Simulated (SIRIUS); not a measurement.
Wanted: the native input for a SIRIUS 7.12.0 run.

| Quantity | Value |
| --- | --- |
| Task | single point |
| Functional | PBEsol |
| Potentials or basis | all-electron FP-LAPW |
| Cutoff | 168 eV |
| Basis | apw+lo standard |
| k mesh | 7 × 7 × 7 |
| Occupations | fermi-dirac, width 0.05 eV |
| Spin | collinear spin, ferromagnetic start |
| Starting moments | [0.0, 2.0] μB |
| Muffin tin radii | Bi 2.65, Pr 2.65 bohr |
| Basis cutoff (gk_cutoff) | 3.51 1/bohr |
| Cutoff of density and potential (pw_cutoff) | 20 1/bohr |
| lmax of the basis | 11 |
| lmax of density and potential | 8 |
| Valence relativity | iora |
| Core states | Bi 1s2s2p3s3p3d4s4p4d5s, Pr 1s2s2p3s3p3d4s4p |
| Local orbitals (radial functions) | Bi 17, Pr 17 |
| Reference energy of the basis | 0.25 Ha |
| Smallest sphere radius times basis cutoff | 9.3 |
| Start of the SCF | LDA density |

PrBi:

```
Bi Pr
1.0
     0.00000    3.22400    3.22400
     3.22400    0.00000    3.22400
     3.22400    3.22400    0.00000
Bi Pr
1 1
Cartesian
  3.2240 3.2240 3.2240
  0.0000 0.0000 0.0000
```

The input as run:

sirius.json

```json
{
  "control": {
    "processing_unit": "cpu",
    "std_evp_solver_name": "lapack",
    "gen_evp_solver_name": "lapack",
    "verbosity": 2,
    "print_forces": true,
    "ortho_rf": true,
    "use_second_variation": true,
    "rmt_max": 3.0,
    "num_bands_to_print": 24,
    "save_wf": true
  },
  "parameters": {
    "electronic_structure_method": "full_potential_lapwlo",
    "xc_functionals": ["XC_GGA_X_PBE_SOL", "XC_GGA_C_PBE_SOL"],
    "core_relativity": "dirac",
    "valence_relativity": "iora",
    "num_fv_states": 44,
    "smearing": "fermi_dirac",
    "smearing_width": 0.0018374661,
    "pw_cutoff": 20,
    "gk_cutoff": 3.51,
    "lmax_apw": 11,
    "lmax_rho": 8,
    "lmax_pot": 8,
    "num_mag_dims": 1,
    "auto_rmt": 0,
    "ngridk": [7, 7, 7],
    "shiftk": [0, 0, 0],
    "num_dft_iter": 80,
    "energy_tol": 1e-07,
    "density_tol": 1e-05,
    "use_symmetry": true
  },
  "settings": {"tol_ne": 1e-10},
  "iterative_solver": {"type": "exact"},
  "mixer": {"type": "anderson", "beta": 0.2, "max_history": 12},
  "unit_cell": {
    "lattice_vectors": [[0.0, 6.0924770258, 6.0924770258], [6.0924770258, 0.0, 6.0924770258], [6.0924770258, 6.0924770258, 0.0]],
    "atom_types": ["Bi", "Pr"],
    "atom_files": {"Bi": "Bi.json", "Pr": "Pr.json"},
    "atoms": {"Bi": [[0.5, 0.5, 0.5, 0.0, 0.0, 0.0]], "Pr": [[0.0, 0.0, 0.0, 0.0, 0.0, 2.0]]}
  }
}
```

Bi.json

```json
{
  "name": "bismuth",
  "symbol": "Bi",
  "number": 83,
  "mass": 208.9804,
  "rmin": 1e-06,
  "rmt": 2.65,
  "nrmt": 800,
  "rinf": 15.61,
  "core": "1s2s2p3s3p3d4s4p4d5s",
  "valence": [
    {"basis": [{"enu": 0.05, "dme": 0, "n": 0, "auto": 0}, {"enu": 0.05, "dme": 1, "n": 0, "auto": 0}]},
    {"l": 0, "n": 1, "basis": [{"enu": 0.0176, "dme": 0, "n": 0, "auto": 0}]},
    {"l": 1, "n": 2, "basis": [{"enu": 0.15, "dme": 0, "n": 0, "auto": 0}]},
    {"l": 2, "n": 3, "basis": [{"enu": 0.15, "dme": 0, "n": 0, "auto": 0}]},
    {"l": 3, "n": 4, "basis": [{"enu": 0.15, "dme": 0, "n": 0, "auto": 0}]},
    {"l": 4, "n": 5, "basis": [{"enu": 0.15, "dme": 0, "n": 0, "auto": 0}]}
  ],
  "lo": [
    {
      "l": 0,
      "basis": [{"enu": 0.0176, "dme": 0, "n": 0, "auto": 0}, {"enu": 0.0176, "dme": 1, "n": 0, "auto": 0}]
    },
    {
      "l": 0,
      "basis": [{"enu": 0.0176, "dme": 1, "n": 0, "auto": 0}, {"enu": 0.0176, "dme": 2, "n": 0, "auto": 0}]
    },
    {
      "l": 0,
      "basis": [{"enu": 0.0176, "dme": 0, "n": 0, "auto": 0}, {"enu": 1.7264, "dme": 0, "n": 0, "auto": 0}]
    },
    {"l": 1, "basis": [{"enu": 0.15, "dme": 0, "n": 0, "auto": 0}, {"enu": 0.15, "dme": 1, "n": 0, "auto": 0}]},
    {
      "l": 1,
      "basis": [{"enu": -3.1923, "dme": 0, "n": 5, "auto": 1}, {"enu": -3.1923, "dme": 1, "n": 5, "auto": 1}]
    },
    {
      "l": 1,
      "basis": [{"enu": -3.1923, "dme": 1, "n": 5, "auto": 1}, {"enu": 0.15, "dme": 0, "n": 0, "auto": 0}]
    },
    {"l": 1, "basis": [{"enu": 0.15, "dme": 0, "n": 0, "auto": 0}, {"enu": 2.7701, "dme": 0, "n": 0, "auto": 0}]},
    {"l": 2, "basis": [{"enu": 0.15, "dme": 0, "n": 0, "auto": 0}, {"enu": 0.15, "dme": 1, "n": 0, "auto": 0}]},
    {
      "l": 2,
      "basis": [{"enu": -0.6765, "dme": 0, "n": 5, "auto": 1}, {"enu": -0.6765, "dme": 1, "n": 5, "auto": 1}]
    },
    {
      "l": 2,
      "basis": [{"enu": -0.6765, "dme": 1, "n": 5, "auto": 1}, {"enu": 0.15, "dme": 0, "n": 0, "auto": 0}]
    },
    {"l": 2, "basis": [{"enu": 0.15, "dme": 0, "n": 0, "auto": 0}, {"enu": 3.1119, "dme": 0, "n": 0, "auto": 0}]},
    {"l": 3, "basis": [{"enu": 0.15, "dme": 0, "n": 0, "auto": 0}, {"enu": 0.15, "dme": 1, "n": 0, "auto": 0}]},
    {
      "l": 3,
      "basis": [{"enu": -5.3129, "dme": 0, "n": 4, "auto": 1}, {"enu": -5.3129, "dme": 1, "n": 4, "auto": 1}]
    },
    {
      "l": 3,
      "basis": [{"enu": -5.3129, "dme": 1, "n": 4, "auto": 1}, {"enu": 0.15, "dme": 0, "n": 0, "auto": 0}]
    },
    {"l": 3, "basis": [{"enu": 0.15, "dme": 0, "n": 0, "auto": 0}, {"enu": 3.4537, "dme": 0, "n": 0, "auto": 0}]},
    {"l": 4, "basis": [{"enu": 0.15, "dme": 0, "n": 0, "auto": 0}, {"enu": 0.15, "dme": 1, "n": 0, "auto": 0}]},
    {"l": 4, "basis": [{"enu": 0.15, "dme": 0, "n": 0, "auto": 0}, {"enu": 2.8841, "dme": 0, "n": 0, "auto": 0}]}
  ],
  "free_atom": [... radial grid and density of the free atom, the start of the SCF ...]
}
```

Pr.json

```json
{
  "name": "praseodymium",
  "symbol": "Pr",
  "number": 59,
  "mass": 140.90765,
  "rmin": 1e-06,
  "rmt": 2.65,
  "nrmt": 800,
  "rinf": 19.67,
  "core": "1s2s2p3s3p3d4s4p",
  "valence": [
    {"basis": [{"enu": 0.05, "dme": 0, "n": 0, "auto": 0}, {"enu": 0.05, "dme": 1, "n": 0, "auto": 0}]},
    {"l": 0, "n": 1, "basis": [{"enu": 0.15, "dme": 0, "n": 0, "auto": 0}]},
    {"l": 1, "n": 2, "basis": [{"enu": 0.15, "dme": 0, "n": 0, "auto": 0}]},
    {"l": 2, "n": 3, "basis": [{"enu": 0.15, "dme": 0, "n": 0, "auto": 0}]},
    {"l": 3, "n": 4, "basis": [{"enu": 0.15, "dme": 0, "n": 0, "auto": 0}]},
    {"l": 4, "n": 5, "basis": [{"enu": 0.15, "dme": 0, "n": 0, "auto": 0}]}
  ],
  "lo": [
    {"l": 0, "basis": [{"enu": 0.15, "dme": 0, "n": 0, "auto": 0}, {"enu": 0.15, "dme": 1, "n": 0, "auto": 0}]},
    {
      "l": 0,
      "basis": [{"enu": -1.2264, "dme": 0, "n": 5, "auto": 1}, {"enu": -1.2264, "dme": 1, "n": 5, "auto": 1}]
    },
    {
      "l": 0,
      "basis": [{"enu": -1.2264, "dme": 1, "n": 5, "auto": 1}, {"enu": 0.15, "dme": 0, "n": 0, "auto": 0}]
    },
    {"l": 0, "basis": [{"enu": 0.15, "dme": 0, "n": 0, "auto": 0}, {"enu": 2.4284, "dme": 0, "n": 0, "auto": 0}]},
    {"l": 1, "basis": [{"enu": 0.15, "dme": 0, "n": 0, "auto": 0}, {"enu": 0.15, "dme": 1, "n": 0, "auto": 0}]},
    {
      "l": 1,
      "basis": [{"enu": -0.5836, "dme": 0, "n": 5, "auto": 1}, {"enu": -0.5836, "dme": 1, "n": 5, "auto": 1}]
    },
    {
      "l": 1,
      "basis": [{"enu": -0.5836, "dme": 1, "n": 5, "auto": 1}, {"enu": 0.15, "dme": 0, "n": 0, "auto": 0}]
    },
    {"l": 1, "basis": [{"enu": 0.15, "dme": 0, "n": 0, "auto": 0}, {"enu": 2.7701, "dme": 0, "n": 0, "auto": 0}]},
    {"l": 2, "basis": [{"enu": 0.15, "dme": 0, "n": 0, "auto": 0}, {"enu": 0.15, "dme": 1, "n": 0, "auto": 0}]},
    {
      "l": 2,
      "basis": [{"enu": -3.8497, "dme": 0, "n": 4, "auto": 1}, {"enu": -3.8497, "dme": 1, "n": 4, "auto": 1}]
    },
    {
      "l": 2,
      "basis": [{"enu": -3.8497, "dme": 1, "n": 4, "auto": 1}, {"enu": 0.15, "dme": 0, "n": 0, "auto": 0}]
    },
    {"l": 2, "basis": [{"enu": 0.15, "dme": 0, "n": 0, "auto": 0}, {"enu": 3.1119, "dme": 0, "n": 0, "auto": 0}]},
    {"l": 3, "basis": [{"enu": 0.15, "dme": 0, "n": 0, "auto": 0}, {"enu": 0.15, "dme": 1, "n": 0, "auto": 0}]},
    {"l": 3, "basis": [{"enu": 0.15, "dme": 1, "n": 0, "auto": 0}, {"enu": 0.15, "dme": 2, "n": 0, "auto": 0}]},
    {"l": 3, "basis": [{"enu": 0.15, "dme": 0, "n": 0, "auto": 0}, {"enu": 2.6278, "dme": 0, "n": 0, "auto": 0}]},
    {"l": 4, "basis": [{"enu": 0.15, "dme": 0, "n": 0, "auto": 0}, {"enu": 0.15, "dme": 1, "n": 0, "auto": 0}]},
    {"l": 4, "basis": [{"enu": 0.15, "dme": 0, "n": 0, "auto": 0}, {"enu": 2.8841, "dme": 0, "n": 0, "auto": 0}]}
  ],
  "free_atom": [... radial grid and density of the free atom, the start of the SCF ...]
}
```

sirius_start.json

```json
{
  "control": {
    "processing_unit": "cpu",
    "std_evp_solver_name": "lapack",
    "gen_evp_solver_name": "lapack",
    "verbosity": 1,
    "print_forces": false,
    "ortho_rf": true,
    "use_second_variation": true,
    "rmt_max": 3.0,
    "num_bands_to_print": 24,
    "save_wf": false
  },
  "parameters": {
    "electronic_structure_method": "full_potential_lapwlo",
    "xc_functionals": ["XC_LDA_X", "XC_LDA_C_PW"],
    "core_relativity": "dirac",
    "valence_relativity": "iora",
    "num_fv_states": 44,
    "smearing": "fermi_dirac",
    "smearing_width": 0.0055123983,
    "pw_cutoff": 20,
    "gk_cutoff": 2.81,
    "lmax_apw": 11,
    "lmax_rho": 8,
    "lmax_pot": 8,
    "num_mag_dims": 1,
    "auto_rmt": 0,
    "ngridk": [3, 3, 3],
    "shiftk": [0, 0, 0],
    "num_dft_iter": 30,
    "energy_tol": 0.01,
    "density_tol": 0.05,
    "use_symmetry": true
  },
  "settings": {"tol_ne": 1e-10},
  "iterative_solver": {"type": "exact"},
  "mixer": {"type": "anderson", "beta": 0.2, "max_history": 12},
  "unit_cell": {
    "lattice_vectors": [[0.0, 6.0924770258, 6.0924770258], [6.0924770258, 0.0, 6.0924770258], [6.0924770258, 6.0924770258, 0.0]],
    "atom_types": ["Bi", "Pr"],
    "atom_files": {"Bi": "Bi.json", "Pr": "Pr.json"},
    "atoms": {"Bi": [[0.5, 0.5, 0.5, 0.0, 0.0, 0.0]], "Pr": [[0.0, 0.0, 0.0, 0.0, 0.0, 2.0]]}
  }
}
```

Potentials or basis: all-electron FP-LAPW, apw+lo standard.

Command:

```sh
$ OMP_NUM_THREADS=1 sirius.scf --input=sirius_start.json --output=start.json
$ OMP_NUM_THREADS=1 sirius.scf --input=sirius.json --output=output.json --task=1
```

It gave:

The band gap on the k mesh is none (metal or under the smearing width), the net moment is 2.01 μB per cell and the site moments are Bi -0.08; Pr +2.02 μB. The all electrons inside the program's atomic spheres are Bi 81.08; Pr 56.43 (radii Bi 2.65, Pr 2.65 bohr).

Caveat: the magnetic or orbital state may not be the lowest; spin-orbit coupling is left out, which moves the levels of the heavy elements; without U or exact exchange the f levels are misplaced, which can close gaps and shift moments and volumes.

Wall time 5.4 min on 1 thread of Arm Neoverse V1, with other jobs on the host, peak memory 0.97 GiB.
